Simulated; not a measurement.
# TiAs (P6_3/mmc): a series of runs

One crystal, TiAs, is run at these levels: PBEsol, RPBE, revPBE; tasks: relaxation of cell and atoms.

All numbers are computed with an electronic-structure code; they aren't measurements. Logs are shortened: lines on timing, memory, paths and dates and some standing lists are left out, and cuts for length are marked.

### Step 1. Starting point

The structure is hexagonal, space group P6_3/mmc (No. 194). Conventional cell: a = 3.680 Å, b = 3.680 Å, c = 6.024 Å, α = 90.00°, β = 90.00°, γ = 120.00°. As (site symmetry -6m2) is surrounded by 6 Ti at 2.60 Å. Ti (site symmetry -3m) is surrounded by 6 As at 2.60 Å.

The cell is a database's computed one.

### Step 2. Relaxation of cell and atoms, PBEsol

Input file input.yaml:

```yaml
crystal:
  lattice:
    - [3.6801875022, 0.0, 0.0]
    - [-1.8400937511, 3.1871358676, 0.0]
    - [0.0, 0.0, 6.02366704]
  atoms:
    - { symbol: As, position: [0.3333333333, 0.6666666667, 0.25] }
    - { symbol: As, position: [0.6666666667, 0.3333333333, 0.75] }
    - { symbol: Ti, position: [0.0, 0.0, 0.0] }
    - { symbol: Ti, position: [0.0, 0.0, 0.5] }
hamiltonian:
  xc: pbesol
  pseudopotentials: { kind: paw }
kpoints:
  mp_grid: { grid: [8, 8, 5] }
scf:
  occupations: { method: fermi_dirac, width: 0.05 }
output:
  forces: true
  stress: true
  eigenvalues: true
  write_density: true
  write_potential: true
  elf: true
  volumetric_format: npy
relax:
  f_tol: 0.01
  max_steps: 40
  cell: { stress_tol: 0.05 }
```

Potentials or basis: built-in PAW.

Run with:

```console
> dft run input.yaml --threads 2 --pin off --max-ram 5632MiB --backend cpu --events-out ev --progress --plain --runs-dir out
```

The log of the run:

```text
Warning: RAYON_NUM_THREADS=2 ignored (pool sized by the plan → 2); use --threads N
Engine: dft, x86_64-unknown-linux-gnu
Pseudopotentials: kind: paw
Pseudopotential: As, paw, valence charge 15, recommended cutoff 420 eV (normal), As.paw
Pseudopotential: Ti, paw, valence charge 12, recommended cutoff 420 eV (normal), Ti.paw
Functional definition: PBEsol
  exchange = pbesol_x
  correlation = pbesol_c
Crystal: 4 atoms, lattice volume = 70.653 Å³
Basis set: ecut = 420 eV, 1389 PW (Γ), exchange–correlation on 50×50×90 points (8 copies of the dense FFT grid, shifted against one another)
Bands: 33, of which v1, the nominal top of the filled ones, is band 27 counted from 1 (26 counted from 0)
Symmetry: 24 space group operations
Space group: P63/mmc (ITA 194), of the structure as read, at distance tolerance 4.1e-5 Å
k-points: 30 of 320
Non-local potential: As, projectors of the file, l = 0: 2, l = 1: 2, l = 2: 3, l = 3: 1
Non-local potential: Ti, projectors of the file, l = 0: 3, l = 1: 2, l = 2: 3, l = 3: 1
PAW form: soft (Blöchl's): semilocal exchange-correlation on the pseudo side does not see the compensation charge
PAW frozen core: As, regenerated for the run's functional, and the local potential with it (the file was generated under x = pbe(κ = 0.804, μ = 0.2195149727645171), c = pbe(β = 0.06672455060314922))
PAW frozen core: Ti, regenerated for the run's functional, and the local potential with it (the file was generated under x = pbe(κ = 0.804, μ = 0.2195149727645171), c = pbe(β = 0.06672455060314922))
PAW one-centre angular grid: As, 590 points (default); XC on 64 Gauss nodes
PAW one-centre angular grid: Ti, 590 points (default); XC on 64 Gauss nodes
Initial density: superposition of atomic densities (neutral atoms: chi_scale 0, normalization atom), corrected by the library's trained network
Initial wavefunctions: pseudopotential atomic-orbital guess
Functional: x = pbesol(κ = 0.804, μ = 0.12345679012345678), c = pbesol(β = 0.046)
SCF iter   1: F=—  HF=-14577.686829 eV  |F-HF|=—  |Δ(HF+E_count)|=         —  Δρ=3.84e-3  dr2=8.31e-3  ethr=1.77e-3  ⟨swp⟩=5.7  Hψ=3637  notcnv=0
preconditioner: auto → Kerker (q_TF=auto, 2.609 Å⁻¹)  [metal: Δε(μ)=0.012 eV  Ē_g=6.001 eV  σ=0.050 eV  W_gap=0.06  n_scr=22 (ndim 8)  ℏωp=18.7 eV  f_vac=0.000  D(μ)=4.64/eV (n_scr^D=42)]
SCF iter   2: F=—  HF=-14577.684097 eV  |F-HF|=—  |Δ(HF+E_count)|=   2.73e-3  Δρ=1.59e-3  dr2=1.28e-3  ethr=1.54e-5  ⟨swp⟩=3.0  Hψ=2196  notcnv=0
SCF iter   3: F=—  HF=-14577.683954 eV  |F-HF|=—  |Δ(HF+E_count)|=   1.43e-4  Δρ=5.21e-4  dr2=1.82e-4  ethr=2.38e-6  ⟨swp⟩=2.8  Hψ=1770  notcnv=0
SCF iter   4: F=—  HF=-14577.683934 eV  |F-HF|=—  |Δ(HF+E_count)|=   1.95e-5  Δρ=9.45e-5  dr2=9.18e-6  ethr=3.38e-7  ⟨swp⟩=2.0  Hψ=1259  notcnv=0
SCF iter   5: F=—  HF=-14577.683948 eV  |F-HF|=—  |Δ(HF+E_count)|=   1.35e-5  Δρ=5.30e-5  dr2=3.06e-6  ethr=1.70e-8  ⟨swp⟩=2.0  Hψ=1745  notcnv=0
SCF iter   6: F=—  HF=-14577.683943 eV  |F-HF|=—  |Δ(HF+E_count)|=   4.54e-6  Δρ=2.45e-5  dr2=4.77e-7  ethr=5.67e-9  ⟨swp⟩=2.0  Hψ=1741  notcnv=0
SCF iter   7: F=-14577.683943 eV  HF=-14577.683943 eV  |F-HF|=4.68e-8  |Δ(HF+E_count)|=   1.57e-9  Δρ=5.50e-6  dr2=2.77e-8  ethr=1.85e-10  ⟨swp⟩=7.0  Hψ=5915  notcnv=0
SCF 1 converged in 7 iterations: F = -14577.683943 eV  dr2 = 2.77e-8
  Residual-converged pass: ⟨swp⟩=1.0  Hψ=1111  notcnv=0  max |occ|·‖R‖ = 6.8e-9 eV (tolerance 1.0e-8 eV)  dr2=2.77e-8  dr2_onsite=4.36e-8  max |Δocc| = 2.7e-11
relax step   1: F+E_penalty+E_count = -14577.68394338 eV  Δ(F+E_penalty+E_count) = +0.000e0 eV  max|allowed force component| = 1.099e-17 eV/Å  Δτ_max = 0.0000 Å  P = -3.507 GPa  Ω = 70.653 Å³  (7 SCF iters, dr2 threshold 1.00e-7 eV, accepted)
Crystal: 4 atoms, lattice volume = 67.783 Å³
Basis set: ecut = 420 eV, 1293 PW (Γ), exchange–correlation on 50×50×90 points (8 copies of the dense FFT grid, shifted against one another)
Initial density: handed on by an earlier stage of this run
Initial wavefunctions: those handed on with the density
iter 1 solved again at ethr=1.15e-5 eV; its pass at ethr=3.10e-3 eV (dr2=6.19e-3 eV) is discarded
SCF iter   1: F=—  HF=-14577.718416 eV  |F-HF|=—  |Δ(HF+E_count)|=         —  Δρ=2.69e-3  dr2=6.13e-3  ethr=1.15e-5  ⟨swp⟩=1.3  Hψ=4805  notcnv=0
preconditioner: auto → Kerker (q_TF=auto, 2.627 Å⁻¹)  [metal: Δε(μ)=0.026 eV  Ē_g=6.115 eV  σ=0.050 eV  W_gap=0.13  n_scr=22 (ndim 8)  ℏωp=19.1 eV  f_vac=0.000  D(μ)=4.59/eV (n_scr^D=42)]
SCF iter   2: F=—  HF=-14577.717511 eV  |F-HF|=—  |Δ(HF+E_count)|=   9.05e-4  Δρ=1.46e-3  dr2=1.86e-3  ethr=1.13e-5  ⟨swp⟩=1.7  Hψ=1037  notcnv=0
SCF iter   3: F=—  HF=-14577.717011 eV  |F-HF|=—  |Δ(HF+E_count)|=   5.01e-4  Δρ=3.23e-4  dr2=1.09e-4  ethr=3.45e-6  ⟨swp⟩=2.0  Hψ=1233  notcnv=0
SCF iter   4: F=—  HF=-14577.716993 eV  |F-HF|=—  |Δ(HF+E_count)|=   1.76e-5  Δρ=1.19e-4  dr2=1.27e-5  ethr=2.02e-7  ⟨swp⟩=2.0  Hψ=1741  notcnv=0
[... 28 lines left out ...]
SCF 4 converged in 6 iterations: F = -14577.720258 eV  dr2 = 1.93e-10
relax step   4: F+E_penalty+E_count = -14577.72025772 eV  Δ(F+E_penalty+E_count) = -3.579e-5 eV  max|allowed force component| = 1.735e-18 eV/Å  Δτ_max = 0.0000 Å  P = -0.003 GPa  Ω = 68.291 Å³  energy of the carried Pulay correction = +3.012e-4 eV  (6 SCF iters, dr2 threshold 6.77e-8 eV, accepted)
Initial wavefunctions: pseudopotential atomic-orbital guess (no wavefunctions were taken with the density)
iter 1 solved again at ethr=3.98e-8 eV; its pass at ethr=3.10e-3 eV (dr2=2.15e-5 eV) is discarded
SCF iter   1: F=—  HF=-14577.719982 eV  |F-HF|=—  |Δ(HF+E_count)|=         —  Δρ=7.24e-5  dr2=1.59e-7  ethr=3.98e-8  ⟨swp⟩=3.0  Hψ=5758  notcnv=0
SCF iter   2: F=—  HF=-14577.719983 eV  |F-HF|=—  |Δ(HF+E_count)|=   7.82e-7  Δρ=3.78e-5  dr2=7.11e-8  ethr=2.94e-10  ⟨swp⟩=2.0  Hψ=1689  notcnv=0
SCF iter   3: F=—  HF=-14577.719983 eV  |F-HF|=—  |Δ(HF+E_count)|=   4.77e-7  Δρ=1.24e-5  dr2=1.13e-8  ethr=1.32e-10  ⟨swp⟩=1.7  Hψ=1093  notcnv=0
SCF iter   4: F=—  HF=-14577.719983 eV  |F-HF|=—  |Δ(HF+E_count)|=   4.71e-8  Δρ=1.31e-6  dr2=4.92e-10  ethr=2.09e-11  ⟨swp⟩=2.3  Hψ=1665  notcnv=0
iter 5 did not close the SCF: its close was put off for the readings that it lacked (scf_convergence_deferred on its scf_iter line)
SCF iter   5: F=-14577.719983 eV  HF=-14577.719983 eV  |F-HF|=1.64e-11  |Δ(HF+E_count)|=  8.73e-11  Δρ=3.86e-7  dr2=3.52e-11  ethr=1.00e-12  ⟨swp⟩=2.0  Hψ=1639  notcnv=0
SCF iter   6: F=-14577.719983 eV  HF=-14577.719983 eV  |F-HF|=0.00e0  |Δ(HF+E_count)|=  3.09e-11  Δρ=3.48e-8  dr2=6.77e-13  ethr=1.00e-12  ⟨swp⟩=4.0  Hψ=4071  notcnv=0
SCF 5 converged in 6 iterations: F = -14577.719983 eV  dr2 = 6.77e-13
relax step   5: F+E_penalty+E_count = -14577.71998323 eV  Δ(F+E_penalty+E_count) = +2.745e-4 eV  max|allowed force component| = 4.626e-18 eV/Å  Δτ_max = 0.0000 Å  P = -0.002 GPa  Ω = 68.291 Å³  stress off target by 2.17e-3 GPa  SCF on the basis re-selected at this cell (its energy is not comparable with the rows above)  (6 SCF iters)
basis re-selected at this cell: Δ(F+E_penalty+E_count) = +2.745e-4 eV, ΔP = +0.001 GPa vs the last step (what re-selecting the basis moved, of the pressure what is left beyond the Pulay correction that the steps carried, after the strain that the cell walked since its last selection, with what the two solves' SCF thresholds leave and, on support functions, any second-order correction that the steps lacked; it is no measure of the basis error at this ecutwfc). This SCF's stress stands 2.17e-3 GPa from its target on what of the cell is left free (relax.cell.stress_tol is 5.00e-2 GPa) and its largest allowed force component is 4.63e-18 eV/Å (relax.f_tol is 1.00e-2 eV/Å): within both
SCF converged after 6 iterations
Free energy (F): -14577.719983 eV
Harris-Foulkes:  -14577.719983 eV  (|F-HF|=0.00e0)
Internal energy: -14577.686084 eV  (E = F + TS)
E sigma→0 (E₀):  -14577.703034 eV
Entropy (-TS):   -0.033899 eV (-8.475 meV/atom)
Fermi energy:    13.714300 eV
--- Per-component energies (eV) ---
  E_band       = -679.002960
  E_kinetic    = 756.838870
  E_local      = -4616.494701  (includes V_loc(G=0)·N_el)
  E_nonlocal   = -1317.281825
  E_hartree    = 2392.403619
  E_xc         = -354.507286
  E_vxc        = -406.555250  (∫ρ·V_xc dr)
  E_paw        = -5632.067678  (= ΣΔE_a)
  E_vpaw       = 119.682421  (= ΣTr[D̂ρ^β])
  E_aug_tail   = 0.000253  (compensation charges beyond the density's cutoff)
  E_ewald      = -5808.788961
  E_core_change = 2.211626  (= ΣΔE_core)
  E_smearing   = -0.033899  (= −TS)
  E_closure    = -0.000000  (closes the sum)
  Σ components = -14577.719983   (vs F -14577.719983, Δ=0.00e0)
--- Forces (eV/Å), atoms counted from 1 ---
  atom   1  As     0.00000000     0.00000000     0.00000000
  atom   2  As     0.00000000    -0.00000000     0.00000000
  atom   3  Ti     0.00000000    -0.00000000    -0.00000000
  atom   4  Ti    -0.00000000     0.00000000     0.00000000
  max |Σ_I F_I| component: 4.63e-18 eV/Å
--- Stress (GPa, compression-positive) ---
       -0.002167       0.000000       0.000000
        0.000000      -0.002167       0.000000
        0.000000       0.000000      -0.000175
  P = ⅓ Tr σ = -0.0015 GPa (-0.015 kbar)
--- Band table (eV; the first three rows and the last of 30) ---
  k-point 0: bands = ["-43.2794", "-43.2545", "-21.6270", "-21.6270", "-21.6182", "-21.6182", "-21.6091", "-21.6091", "-21.6039", "-21.6034", "-21.5977", "-21.5977", "-19.6891", "-19.6797", "-19.6797", "-19.6517", "-19.6517", "-19.4323", "0.7600", "2.8350", "7.5508", "10.9959", "10.9959", "12.3191", "13.6190", "13.6190", "13.6828", "13.6828", "14.3325", "14.8281", "14.8281", "15.2402", "15.2402"]
  k-point 1: bands = ["-43.2770", "-43.2569", "-21.6267", "-21.6267", "-21.6203", "-21.6203", "-21.6068", "-21.6068", "-21.6039", "-21.6034", "-21.5982", "-21.5982", "-19.6770", "-19.6770", "-19.6650", "-19.6544", "-19.6544", "-19.4573", "0.9001", "2.5286", "8.0657", "11.1375", "11.1375", "11.9519", "13.0699", "13.0699", "13.7193", "13.7193", "14.1944", "14.7444", "14.7444", "15.9109", "15.9109"]
  k-point 2: bands = ["-43.2708", "-43.2631", "-21.6256", "-21.6256", "-21.6234", "-21.6234", "-21.6037", "-21.6035", "-21.6029", "-21.6029", "-21.6000", "-21.6000", "-19.6701", "-19.6701", "-19.6614", "-19.6614", "-19.6016", "-19.5223", "1.3018", "1.8988", "9.2944", "10.7654", "11.5551", "11.5551", "12.2228", "12.2228", "13.9995", "13.9995", "14.3891", "14.3891", "14.4708", "15.2373", "17.0994"]
  k-point 29: bands = ["-43.2638", "-43.2564", "-21.6319", "-21.6306", "-21.6258", "-21.6239", "-21.6008", "-21.5996", "-21.5991", "-21.5968", "-21.5951", "-21.5947", "-19.7462", "-19.7329", "-19.7178", "-19.7040", "-19.5678", "-19.4922", "3.0800", "3.0846", "8.7033", "8.8956", "9.8716", "10.3893", "10.8788", "10.8813", "13.8204", "13.8962", "14.7986", "15.1505", "15.3020", "15.5701", "15.7577"]
--- Relaxed structure (4 steps of the walk, 4 accepted, 1 SCFs on fresh bases) ---
  F+E_penalty+E_count = -14577.71998323 eV   max|allowed force component| = 4.626e-18 eV/Å   (the final SCF, on the basis selected at the relaxed cell)
  cell:  # Å, volume = 68.2906 Å³
    - [3.5921144226774158, 0.0, 0.0]
    - [-1.7960572113387079, 3.1108623433391145, 0.0]
    - [0.0, 0.0, 6.111248873130492]
  atoms:
    - { symbol: As, position: [0.33333333333333326, 0.6666666666666666, 0.24999999999999994] }
    - { symbol: As, position: [0.6666666666666667, 0.33333333333333326, 0.7499999999999999] }
    - { symbol: Ti, position: [-2.103131596285228e-34, -4.4691715295779553e-35, -5.3287859692945315e-36] }
    - { symbol: Ti, position: [-1.0275407816885148e-34, -4.217387218052437e-35, 0.4999999999999999] }
```

It took 10 s on 2 threads of AMD EPYC 7R43 (Zen 3), shared host; peak memory 0.47 GiB.

What came out:

| Item | Value |
| --- | --- |
| Free energy | -14577.7200 eV |
| Relaxed volume | 17.07 Å³/atom |
| Relaxed cell | a = 3.592 Å, b = 3.592 Å, c = 6.111 Å, α = 90.00°, β = 90.00°, γ = 120.00° |
| Space group after relaxing (to 0.05 Å) | P6_3/mmc (No. 194) |
| Energy gained by relaxing | 9.0 meV/atom |
| Ionic steps | 5 |
| Pressure after relaxing | 0.0 GPa |
| Band gap on the k mesh | none (metal or under the smearing width) |

The path:
| step | energy change (eV) | largest force (eV/Å) | volume (Å³) |
| --- | --- | --- | --- |
| 1 | 0.0000 | 0.0000 | 70.65 |
| 2 | -0.0330 | 0.0000 | 67.78 |
| 3 | -0.0363 | 0.0000 | 68.33 |
| 4 | -0.0363 | 0.0000 | 68.29 |
| 5 | -0.0360 | 0.0000 | 68.29 |

Final structure:
```xyz
4
Lattice="3.5921 0.0000 0.0000 -1.7961 3.1109 0.0000 0.0000 0.0000 6.1112" Properties=species:S:1:pos:R:3 pbc="T T T"
As    0.0000    2.0739    1.5278
As    1.7961    1.0370    4.5834
Ti    0.0000    0.0000    0.0000
Ti    0.0000    0.0000    3.0556
```

Caveat: the plane-wave basis is chosen anew once the cell has moved, so the energies of steps on either side of that aren't comparable; the PAW data sets come from PBE, with cores solved anew for the run's functional, which leaves a small shift of forces and pressure.

### Step 3. Relaxation of cell and atoms, RPBE

Edit input.yaml of step 2 so:

```diff
@@ -11,3 +11,3 @@
 hamiltonian:
-  xc: pbesol
+  xc: rpbe
   pseudopotentials: { kind: paw }
@@ -21,6 +21,2 @@
   eigenvalues: true
-  write_density: true
-  write_potential: true
-  elf: true
-  volumetric_format: npy
 relax:
```

Potentials or basis: built-in PAW.

Run with:

```console
> dft run input.yaml --threads 2 --pin off --max-ram 5632MiB --backend cpu --events-out ev --progress --plain --runs-dir out
```

Run time: 9.6 s. Hardware: 2 threads of AMD EPYC 7R43 (Zen 3), shared host; peak memory 0.46 GiB.

Results (log left out):

- Free energy: -14735.6048 eV
- Relaxed volume: 18.20 Å³/atom
- Relaxed cell: a = 3.691 Å, b = 3.691 Å, c = 6.169 Å, α = 90.00°, β = 90.00°, γ = 120.00°
- Space group after relaxing (to 0.05 Å): P6_3/mmc (No. 194)
- Energy gained by relaxing: 7.9 meV/atom
- Ionic steps: 5
- Pressure after relaxing: 0.0 GPa
- Band gap on the k mesh: none (metal or under the smearing width)

Step by step:
```tsv
step	energy change (eV)	largest force (eV/Å)	volume (Å³)
1	0.0000	0.0000	70.65
2	-0.0265	0.0000	73.71
3	-0.0311	0.0000	72.86
4	-0.0311	0.0000	72.80
5	-0.0314	0.0000	72.80
```

Final structure:
```
As Ti
1.0
     3.69138    0.00000    0.00000
    -1.84569    3.19683    0.00000
     0.00000    0.00000    6.16897
As Ti
2 2
Direct
  0.33333 0.66667 0.25000
  0.66667 0.33333 0.75000
  0.00000 0.00000 0.00000
  0.00000 0.00000 0.50000
```

Levels at points of the mesh, in eV from the Fermi level:
| k point | band 25 | band 26 | band 27 | band 28 | band 29 | band 30 |
| --- | --- | --- | --- | --- | --- | --- |
| (0.00, 0.00, 0.00) | -0.13 | -0.13 | -0.07 | -0.07 | 0.53 | 0.80 |
| (0.00, -0.50, 0.00) | -2.81 | -1.44 | -1.37 | 0.44 | 0.94 | 1.07 |

Caveat: the plane-wave basis is chosen anew once the cell has moved, so the energies of steps on either side of that aren't comparable; the PAW data sets come from PBE, with cores solved anew for the run's functional, which leaves a small shift of forces and pressure.

### Step 4. Relaxation of cell and atoms, revPBE

Edit input.yaml of step 3 so:

```diff
@@ -11,3 +11,3 @@
 hamiltonian:
-  xc: rpbe
+  xc: revpbe
   pseudopotentials: { kind: paw }
```

Run with:

```console
> dft run input.yaml --threads 2 --pin off --max-ram 5632MiB --backend cpu --events-out ev --progress --plain --runs-dir out
```

Run time: 9.9 s. Hardware: 2 threads of AMD EPYC 7R43 (Zen 3), shared host; peak memory 0.47 GiB.

It converged, with:

| Item | Value |
| --- | --- |
| Free energy | -14729.7742 eV |
| Relaxed volume | 18.08 Å³/atom |
| Relaxed cell | a = 3.682 Å, b = 3.682 Å, c = 6.160 Å, α = 90.00°, β = 90.00°, γ = 120.00° |
| Space group after relaxing (to 0.05 Å) | P6_3/mmc (No. 194) |
| Energy gained by relaxing | 5.6 meV/atom |
| Ionic steps | 5 |
| Pressure after relaxing | 0.0 GPa |
| Band gap on the k mesh | none (metal or under the smearing width) |

Step by step:
```csv
step,energy change (eV),largest force (eV/Å),volume (Å³)
1,0.0000,0.0000,70.65
2,-0.0187,0.0000,73.09
3,-0.0220,0.0000,72.37
4,-0.0220,0.0000,72.32
5,-0.0222,0.0000,72.32
```

Final structure:
```xyz
4
Lattice="3.6818 0.0000 0.0000 -1.8409 3.1885 0.0000 0.0000 0.0000 6.1602" Properties=species:S:1:pos:R:3 pbc="T T T"
As    0.0000    2.1257    1.5400
As    1.8409    1.0628    4.6201
Ti    0.0000    0.0000    0.0000
Ti    0.0000    0.0000    3.0801
```

Levels at points of the mesh, in eV from the Fermi level:
| k point | band 23 | band 24 | band 25 | band 26 | band 27 | band 28 | band 29 | band 30 | band 31 | band 32 |
| --- | --- | --- | --- | --- | --- | --- | --- | --- | --- | --- |
| (0.00, 0.00, 0.00) | -2.73 | -1.31 | -0.13 | -0.13 | -0.07 | -0.07 | 0.55 | 0.82 | 0.82 | 1.40 |
| (0.00, -0.50, 0.00) | -3.50 | -3.03 | -2.82 | -1.45 | -1.35 | 0.44 | 0.96 | 1.09 | 1.35 | 1.48 |

Caveat: the plane-wave basis is chosen anew once the cell has moved, so the energies of steps on either side of that aren't comparable; the PAW data sets come from PBE, with cores solved anew for the run's functional, which leaves a small shift of forces and pressure.

### Step 5. The runs side by side

```csv
level,gap on the mesh (eV),pressure (GPa),relaxed volume (Å³/atom)
PBEsol,none,0.0,17.07
RPBE,none,0.0,18.20
revPBE,none,0.0,18.08
```

Alike in all rows: task relaxation of cell and atoms; potentials or basis built-in PAW; no spin polarisation; cell relaxed; k mesh 8 × 8 × 5; cutoff (eV) 420; smearing fermi-dirac 0.05 eV.

Caveats: the plane-wave basis is chosen anew once the cell has moved, so the energies of steps on either side of that aren't comparable; the PAW data sets come from PBE, with cores solved anew for the run's functional, which leaves a small shift of forces and pressure.

Absolute energies hang on the potentials; compare differences alone.
